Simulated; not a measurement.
**CdNi3N: relaxation**

The input file (plane waves):

```yaml
crystal:
  lattice:
    - [3.819685, 0.0, 0.0]
    - [0.0, 3.819685, 0.0]
    - [0.0, 0.0, 3.819685]
  atoms:
    - { symbol: Cd, position: [0.0, 0.0, 0.0] }
    - { symbol: Ni, position: [0.0, 0.5, 0.5] }
    - { symbol: Ni, position: [0.5, 0.0, 0.5] }
    - { symbol: Ni, position: [0.5, 0.5, 0.0] }
    - { symbol: "N", position: [0.5, 0.5, 0.5] }
  symmetry: { tolerance: 0.0003 }
kpoints:
  mp_grid: { grid: [5, 5, 5], shift: [0, 0, 0] }
magnetization:
  spin_polarized: false
scf:
  occupations: { method: fermi_dirac }
hamiltonian:
  pseudopotentials: { kind: paw }
  xc: pbe
basis:
  ecutwfc: 420
output:
  forces: true
  stress: true
  eigenvalues: true
relax:
  max_steps: 40
  cell: {}
  f_tol: 0.02
  max_displacement: 0.05
```

Launch command:

```bash
dft run input.yaml --threads 1 --pin off --max-ram 2560MiB --backend cpu --events-out ev --progress --plain --runs-dir out
```

Origin of the cell: a database entry, scaled a little.

The smearing width isn't typed, so it takes its default of 0.1 eV.

Output (shortened):

```
SCF iter   1: F=—  HF=-26157.930681 eV  Δρ=3.66e-3  dr2=6.72e-3  defer=4
SCF iter   2: F=—  HF=-26157.930221 eV  Δρ=1.89e-3  dr2=2.33e-3  defer=6
SCF iter   3: F=—  HF=-26157.929866 eV  Δρ=6.60e-4  dr2=1.81e-4  defer=6
SCF iter   4: F=—  HF=-26157.929813 eV  Δρ=2.17e-4  dr2=3.91e-5  defer=6
SCF iter   5: F=—  HF=-26157.929908 eV  Δρ=8.72e-5  dr2=4.18e-6  defer=6
SCF iter   6: F=—  HF=-26157.929907 eV  Δρ=2.08e-5  dr2=2.94e-7  defer=6
SCF iter   7: F=-26157.929907 eV  HF=-26157.929907 eV  Δρ=9.80e-6  dr2=2.90e-8
relax step   1: F+E_penalty+E_count = -26157.929907 eV  Δ(F+E_penalty+E_count) = +0.000e0 eV  max|allowed force component| = 0.0 eV/Å  Δτ_max = 0.0000 Å  P = +5.801 GPa  Ω = 55.729 Å³  (7 SCF […]
relax step   2: F+E_penalty+E_count = -26157.952607 eV  Δ(F+E_penalty+E_count) = -2.270e-2 eV  max|allowed force component| = 0.0 eV/Å  Δτ_max = 0.0000 Å  P = +2.347 GPa  Ω = 56.689 Å³  energ […]
relax step   3: F+E_penalty+E_count = -26157.956664 eV  Δ(F+E_penalty+E_count) = -4.057e-3 eV  max|allowed force component| = 0.0 eV/Å  Δτ_max = 0.0000 Å  P = +0.119 GPa  Ω = 57.359 Å³  energ […]
relax step   4: F+E_penalty+E_count = -26157.956620 eV  Δ(F+E_penalty+E_count) = +4.399e-5 eV  max|allowed force component| = 0.0 eV/Å  Δτ_max = 0.0000 Å  P = +0.000 GPa  Ω = 57.397 Å³  energ […]
relax step   5: F+E_penalty+E_count = -26157.959478 eV  Δ(F+E_penalty+E_count) = -2.858e-3 eV  max|allowed force component| = 0.0 eV/Å  Δτ_max = 0.0000 Å  P = +0.042 GPa  Ω = 57.397 Å³  stress off target by 4.24e-2 GPa […]
SCF 5 converged in 6 iterations: F = -26157.959478 eV  dr2 = 4.95e-11
basis re-selected at this cell: Δ(F+E_penalty+E_count) = -2.858e-3 eV, ΔP = +0.042 GPa vs the last step (what re-selecting the basis moved, of the pressure what is left beyond the Pulay corre […]
SCF converged after 6 iterations
Free energy (F): -26157.959478 eV
Harris-Foulkes:  -26157.959478 eV  (|F-HF|=3.27e-11)
Internal energy: -26157.849404 eV  (E = F + TS)
E sigma→0 (E₀):  -26157.904441 eV
Entropy (-TS):   -0.110074 eV (-22.015 meV/atom)
Fermi energy:    17.279295 eV
--- Per-component energies (eV) ---
  E_band       = -1198.462577
  E_kinetic    = 1485.512111
  E_local      = -13668.579050  (includes V_loc(G=0)·N_el)
  E_nonlocal   = 2000.584004
  E_hartree    = 5882.683420
  E_xc         = -490.660990
  E_vxc        = -625.549028  (∫ρ·V_xc dr)
  E_paw        = -9110.941428  (= ΣΔE_a)
  E_vpaw       = -2155.798622  (= ΣTr[D̂ρ^β])
  E_aug_tail   = 0.001684  (compensation charges beyond the density's cutoff)
  E_ewald      = -12256.449154
  E_smearing   = -0.110074  (= −TS)
  Σ components = -26157.959478   (vs F -26157.959478, Δ=0.00e0)
--- Forces (eV/Å), atoms counted from 1 ---
  atom   1  Cd     0.000000     0.000000    -0.000000
  atom   2  Ni     0.000000    -0.000000    -0.000000
  atom   3  Ni     0.000000     0.000000     0.000000
  atom   4  Ni    -0.000000    -0.000000     0.000000
  atom   5  N      0.000000     0.000000     0.000000
  max |Σ_I F_I| component: 0.0 eV/Å
--- Stress (GPa, compression-positive) ---
        0.042379       0.000000      -0.000000
        0.000000       0.042379       0.000000
       -0.000000       0.000000       0.042379
  P = ⅓ Tr σ = 0.0424 GPa (0.424 kbar)
--- Relaxed structure (4 steps of the walk, 4 accepted, 1 SCFs on fresh bases) ---
  F+E_penalty+E_count = -26157.959478 eV   max|allowed force component| = 0.0 eV/Å   (the final SCF, on the basis selected at the relaxed cell)
  cell:  # Å, volume = 57.3966 Å³
    - [3.857405, 0.0, 0.0]
    - [0.0, 3.857405, 0.0]
    - [0.0, 0.0, 3.857405]
  atoms:
    - { symbol: Cd, position: [0.0, 0.0, 0.0] }
    - { symbol: Ni, position: [0.0, 0.5, 0.5] }
    - { symbol: Ni, position: [0.5, 0.0, 0.5] }
    - { symbol: Ni, position: [0.5, 0.5, 0.0] }
    - { symbol: N, position: [0.5, 0.5, 0.5] }
```

Caveats: no spin polarisation, so a magnetic state may lie lower; the k mesh is coarse if the cell is a metal; the relaxation held the start's symmetry, so the end may be a saddle point.

The run took 9.2 s on 1 thread of Arm Neoverse V2, with other jobs on the host, peak memory 0.34 GiB, from the program's own first density.
